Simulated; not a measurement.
This input for SnAs was spoiled on purpose:

```yaml
crystal:
  lattice:
    - [0.0, 2.32182415, 2.32182415]
    - [2.32182415, 0.0, 2.32182415]
    - [2.32182415, 2.32182415, 0.0]
  atoms:
    - { symbol: Sn, position: [0.0, 0.0, 0.0] }
    - { symbol: As, position: [0.5, 0.5, 0.5] }
basis:
  ecutwfc: 420
  ecutrho_ratio: 4
kpoints:
  mp_grid: { grid: [10, 10, 10] }
hamiltonian:
  xc: pbe
scf:
  occupations: { method: gaussian, width: 0.05 }
  max_iter: 100
output:
  forces: true
  stress: true
```

Launched as:
```sh
dft run input.yaml --threads 4 --pin off --max-ram 7168MiB --backend cpu --events-out ev --progress --plain --runs-dir out
```

Q: What is wrong with it?

A: A lattice far too small. Against the sound input: crystal.lattice: changed (the cap on iterations is only a precaution).

What the program printed:

SCF trace (energy estimate counted from the last row):
| iteration | ΔE (eV) | density residual (eV) |
| --- | --- | --- |
| 1 | -2.2e-03 | 6.23e-3 |
| 2 | -7.7e-04 | 2.16e-3 |
| 3 | -1.9e-04 | 1.38e-4 |
| 4 | 5.0e-06 | 1.91e-5 |
| 5 | -1.0e-06 | 1.34e-6 |
| 6 | 0.000 | 5.51e-8 |
| 7 | 0.000 | 1.86e-9 |

```
SCF 1 converged in 7 iterations: F = -10872.379128 eV  dr2 = 1.86e-9
SCF converged after 7 iterations
Free energy (F): -10872.379128 eV
E sigma→0 (E₀):  -10872.378152 eV
Entropy (-TS):   -0.001951 eV (-0.975 meV/atom)
Fermi energy:    25.295516 eV
--- Forces (eV/Å), atoms counted from 1 ---
  atom   1  Sn     0.00000000     0.00000000     0.00000000
  atom   2  As     0.00000000     0.00000000     0.00000000
--- Stress (GPa, compression-positive) ---
      202.606979       0.000000       0.000000
        0.000000     202.606979       0.000000
        0.000000       0.000000     202.606979
  P = ⅓ Tr σ = 202.6070 GPa (2026.070 kbar)
```

The run converged all the same; its pressure of 203 GPa shows the fault against the sound run's. Its energy lies 4040 meV/atom from the sound one. Run time: 0.48 s on 4 threads of Arm Neoverse V2, with other jobs on the host, peak memory 0.3 GiB. The run before the change (PBE, 420 eV, 10×10×10 mesh) gave:

```tsv
run	P (GPa)	gap on the mesh (eV)	cell moment (μB)	largest force component (eV/Å)
sound	0.0	metal	–	0.000
spoiled	202.6	metal	–	0.000
```

The chain of runs began from a cell as deposited in COD, expanded in volume. Of that entry: the entry's cell lengths or inner coordinates differ somewhat from later room-temperature determinations.

Of that run: The cell is a metal with an odd number of electrons, and spin polarisation wasn't tried.
